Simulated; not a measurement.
A plane-wave DFT run (scalar-relativistic PAW potentials unless the input names others): input and command.

```yaml
crystal:
  lattice:
    - [3.0850007055, 0.0, 0.0]
    - [-1.5425003528, 2.6716889817, 0.0]
    - [0.0, 0.0, 3.523]
  atoms:
    - { symbol: Mg, position: [0.0, 0.0, 0.0] }
    - { symbol: B, position: [0.3333333333, 0.6666666667, 0.5] }
    - { symbol: B, position: [0.6666666667, 0.3333333333, 0.5638660233] }
basis:
  ecutwfc: 420
kpoints:
  mp_grid: { grid: [15, 15, 10] }
hamiltonian:
  xc: pbesol
scf:
  max_iter: 50
output:
  forces: true
  eigenvalues: true
  stress: true
```

```bash
dft run input.yaml --threads 1 --pin off --max-ram 1331MiB --backend cpu --events-out ev --progress --plain --runs-dir out
```

**Question.** What will the program do with this input?

**Answer.** The program refuses it, because of no occupation method (scf.occupations: {"method": "gaussian", "width": 0.1} → not typed). With the sound run's settings it is accepted.

Abridged log:
```
Error: YAML parse error: `scf.occupations.method` is required: fixed only where the cell keeps a band gap throughout the run, explicit beside scf.occupations.values (under evaluate: without them), else a smearing such as fermi_dirac (scf.occupations.width is optional; its entry in the input reference gives the default)
```